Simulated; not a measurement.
Runs of the program on HgSe. All rows change the cell; the cell of one of them follows. The typed cell holds 2 atoms: a = 4.298 Å, b = 4.298 Å, c = 4.298 Å, α = 60.00°, β = 60.00°, γ = 60.00°.

```tsv
task	level	potentials or basis	spin	cell	k mesh	cutoff (eV)	smearing	driver	points for each segment of the path	other keys	mesh quality	gap on the mesh (eV)	pressure (GPa)	moment (μB)	largest force (eV/Å)
relaxation of the atoms	LDA	built-in PAW earlier set	off	atoms relaxed from: atoms moved at random, drawn with an rms of 0.05 Å	6 × 6 × 6	690	cold 0.01 eV	chain	-	-	not flagged	none	-0.3	-	-
electron localisation function	exchange-only PBE+D3(BJ)	NC	off	volume scaled by 0.8	8 × 8 × 8	1170	fermi-dirac 0.05 eV	chain	-	-	not flagged	none	39.4	-	-
single point	PBEsol+D3(BJ)-ATM	built-in PAW earlier set	off	cell strained at random at fixed volume	6 × 6 × 6	690	fermi-dirac 0.05 eV	-	-	-	not flagged	none	0.1	-	0.11
band structure	revPBE	SPMS NC	collinear, ferromagnetic start	cell strained at random at fixed volume	6 × 6 × 6	816	fermi-dirac 0.01 eV	-	14	accuracy = medium	not flagged	0.07	6.3	0.00	0.11
single point	r2SCANh	as the typed override names	non-collinear, program default start, SOC	volume scaled by 0.92	4 × 4 × 4	550	fermi-dirac 0.05 eV	calculator	-	hamiltonian.pseudopotentials = kind paw_fr; …	coarse	none	(a)	0.00	-
```

Q: Fill in the values left out.

A: (a) 8.6.

Caveats: some runs use coarse meshes; the thresholds are loose for stress (some runs); the potentials were made for another functional, which shifts forces and pressure (some runs); pairwise dispersion overbinds metals, which lowers pressure and volume (some runs); the dispersion damping was fitted for another functional or another form of the correction (some runs); the PAW data sets come from PBE, with cores solved anew for the run's functional, which leaves a small shift of forces and pressure (some runs); spin-orbit coupling is left out, which moves the levels of the heavy elements (some runs); the starting moments weren't kept (some runs).

A k mesh can miss the band edges, and rows without SOC leave out spin-orbit coupling on Hg, Se.

A gap of «none» marks a metal or a gap under the smearing width.

Runs at the PBE level aren't shown here.

Time and hardware: 5 timed runs behind this (inputs of 2 atoms) needed 7.2 s to 2.2 min of wall time each (median 46 s), on 1 to 2 threads of Arm Neoverse V1 or Arm Neoverse V2. For example: LDA relaxation, 46 s on 2 threads; r2SCANh single point, 94 s on 2 threads; revPBE band structure, 2.2 min on one thread. Launch command of the longest: `dft run input.yaml --threads 1 --pin off --max-ram 2560MiB --backend cpu --events-out ev --progress --plain --runs-dir out`. Each time covers all that its run computed. The hosts were shared, and the program was a development build.
